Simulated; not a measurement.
Runs of the program on Os. The structure is hexagonal, space group P6_3/mmc (No. 194). Conventional cell: a = 2.734 Å, b = 2.734 Å, c = 4.320 Å, α = 90.00°, β = 90.00°, γ = 120.00°. Os (site symmetry -6m2) is surrounded by 12 Os at 2.68 to 2.73 Å.

```tsv
task	level	cutoff (eV)	pressure (GPa)	V0 of scaled cells (Å³/atom)	B0 (GPa)
band structure	r2SCAN	295	1.1	-	-
equation of state	r2SCAN	-	-	(b)	426
band structure	PBEsol	295	(a)	-	-
band structure	LDA	295	-8.6	-	-
equation of state	LDA	-	-	13.70	447
```

Alike in all rows: potentials or basis all-electron LAPW, scalar-relativistic; no spin polarisation; cell as given; k mesh 11 × 11 × 6; smearing fermi-dirac 0.05 eV; basis error allowed 0.001 eV/atom.

Q: Fill in the values left out.

A: (a) -2.7; (b) 14.02.

Caveats: the cell was scaled at fixed shape and fractional positions, which overstates the stiffness of a crystal with free parameters, most of all of layers and chains (some runs).

Runs at the PBE level aren't shown here.

Run times: 5 timed runs behind this (inputs of 2 atoms) needed 31 s to 3.7 min of wall time each (median 37 s), on one thread of Arm Neoverse V2. The hosts were shared, so the times are rough. The program was a development build.
